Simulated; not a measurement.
# TaAl3: pressure against volume, fitted

```xyz
4
Lattice="-1.9206 1.9206 4.2701 1.9206 -1.9206 4.2701 1.9206 1.9206 -4.2701" Properties=species:S:1:pos:R:3 pbc="T T T"
Ta    0.0000    0.0000    4.2701
Al    0.0000    0.0000    0.0000
Al    0.0000    1.9206    2.1351
Al    1.9206    0.0000    2.1351
```

Atoms are numbered in the order listed.

The conventional cell has a = 3.841 Å, b = 3.841 Å, c = 8.540 Å, α = 90.00°, β = 90.00°, γ = 90.00°. Ta (atom 1) has 12 Al at 2.72 to 2.87 Å as nearest neighbours. Al (atom 2) is surrounded by 4 Ta at 2.72 Å and 8 Al at 2.87 Å. Al (atom 3) is surrounded by 8 Al at 2.72 to 2.87 Å and 4 Ta at 2.87 Å.

The geometry is COD entry 4312726, unchecked; take it as a test cell.

No spin–orbit coupling, which matters for the heavy atoms here.

The calculation used DFT, LDA, all-electron LAPW, scalar-relativistic.

Numerical set-up: a Γ-centred 15×15×15 k mesh, Fermi–Dirac smearing of 0.05 eV, basis error target 1 meV/atom, no spin polarisation.

The cell is scaled evenly. Fractional coordinates are held (clamped ions).

```csv
V (Å³/atom),P (GPa)
15.121,0.62
15.436,-2.27
15.594,-3.61
15.751,-4.87
15.909,-6.08
16.066,-7.22
16.381,-9.33
16.696,-11.22
```

Q: Fit a third-order Birch–Murnaghan curve to the pressures.

A: P = (3B0/2)(y^(7/2) − y^(5/2))[1 + (3/4)(B0′ − 4)(y − 1)] with y = (V0/V)^(2/3) fits within 0.01 GPa for V0 = 15.186 Å³/atom, B0 = 143.9 GPa and B0′ = 4.12.

Q: Predict the pressure at the withheld volume, 14.806 Å³/atom.

A: There y = 1.0170, so the fit gives 3.84 GPa; the run gave 3.84 GPa.

Time and hardware: 9 timed runs behind this (inputs of 4 atoms) took 2.7 to 3.1 min of wall time each (median 3 min), on one thread of Arm Neoverse V1 or Arm Neoverse V2. Launch command: `dft run input.yaml --threads 1 --pin off --max-ram 4096MiB --backend cpu --events-out ev --progress --plain --runs-dir out`. The hosts were shared, so the times are rough. The program was a development build.
